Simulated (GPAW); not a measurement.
The system is TiAu.

```
Au Ti
1.0
     3.25400    0.00000    0.00000
     0.00000    3.25400    0.00000
     0.00000    0.00000    3.25400
Au Ti
1 1
Direct
  0.00000 0.00000 0.00000
  0.50000 0.50000 0.50000
```

Measurements of this composition are mostly on another form, of space group No. 51.

| Property | Result |
| --- | --- |
| Program | GPAW 26.7.0 |
| Task | single point |
| Functional | PBE |
| Potentials or basis | GPAW PAW data sets (gpaw-data 1.2.1) |
| Cutoff | 600 eV |
| Basis | pw |
| k mesh | 8 × 8 × 8 |
| Occupations | fermi-dirac, width 0.05 eV |
| Spin | no spin polarisation |

On this cell: pressure 1.6 GPa; largest force zero by symmetry; band gap on the k mesh none (metal or under the smearing width).

The same run follows on a disturbed copy (atoms moved at random, drawn with an rms of 0.05 Å):

```
Au Ti
1.0
     3.25400    0.00000    0.00000
     0.00000    3.25400    0.00000
     0.00000    0.00000    3.25400
Au Ti
1 1
Cartesian
  0.0138 -0.0448 0.0241
  1.6522 1.6364 1.6327
```

Problem. What changes?

Solution. The energy (extrapolated to zero smearing) moves by +2.5 meV/atom; pressure 1.7 GPa; largest force 0.172 eV/Å; band gap on the k mesh none (metal or under the smearing width).

Forces on the atoms (eV/Å):
```
Au   0.034  0.159 -0.055
Ti  -0.034 -0.159  0.055
```

Stress tensor (GPa, compression positive):
```
 1.71  0.04 -0.01
 0.04  1.67 -0.06
-0.01 -0.06  1.71
```

Caveats: with these Cu and Au data sets, volumes or pressures lay over 1.5 % or 2 GPa off other programs in two to four cells of ten.

Of two timed runs behind this (PBE single point; inputs of 2 atoms), the shorter took 15 s of wall time and the longer 91 s, on one thread of Arm Neoverse V2. The hosts were shared, so the times are rough.
